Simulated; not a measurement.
Crystal: HfBe2.

```
Hf Be
1.0
     3.77950    0.00000    0.00000
    -1.88975    3.27314    0.00000
     0.00000    0.00000    3.16996
Hf Be
1 2
Direct
  0.00000 0.00000 0.00000
  0.66667 0.33333 0.50000
  0.33333 0.66667 0.50000
```

The cell comes from a database or a generator and needn't be the stable form of this composition.

Base run:

- Program: an electronic-structure code
- Functional: r2SCAN
- Potentials or basis: all-electron LAPW, scalar-relativistic
- Cutoff: 192 eV
- Density cutoff: 767 eV
- Basis error allowed: 0.002 eV/atom
- k mesh: 8 × 8 × 8
- Occupations: fermi-dirac, width 0.05 eV
- Spin: no spin polarisation

Its results: pressure -0.1 GPa.

Question: The run is repeated on the same cell with these changes: functional from r2SCAN to PBEsol. What comes out?

Answer: Pressure -2.4 GPa.

Not every run made on this cell is shown here.

Wall times with 3 atoms in the input: PBEsol band structure, 9.6 s; r2SCAN band structure, 12 s. They ran on 2 threads of Arm Neoverse V1. Each time covers all that its run computed. The hosts were shared, and the program was a development build.
